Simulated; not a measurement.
Here is a calculation.

Contents of input.yaml:

```yaml
crystal:
  lattice:
    - [3.798949, 0.0, 0.0]
    - [0.0, 1.806697, 2.139481]
    - [0.0, -1.806697, 2.139481]
  atoms:
    - { symbol: Ti, position: [0.0, 0.044836, 0.044836] }
    - { symbol: Si, position: [0.5, 0.556664, 0.556664] }
hamiltonian:
  xc: pbe
  pseudopotentials: { kind: paw }
kpoints:
  mp_grid: { grid: [7, 10, 10] }
scf:
  occupations: { method: gaussian, width: 0.03 }
output:
  forces: true
  stress: true
  eigenvalues: true
```

Potentials or basis: built-in PAW.

Launch:

```console
$ dft run input.yaml --threads 2 --pin off --max-ram 5632MiB --backend cpu --events-out ev --progress --plain --runs-dir out
```

(1) Estimate the largest force.

(2) What does it give for the pressure?

(3) What does it give for the band gap on the k mesh?

Results:

(1) 0.046 eV/Å.

(2) -0.1 GPa.

(3) none (metal or under the smearing width).

Timing: the PBE single point behind this (2 atoms in its input) took 1.8 s of wall time on 2 threads of Arm Neoverse V2, with a peak memory of 0.34 GiB. The host was shared, so the time is rough. The program was a development build.
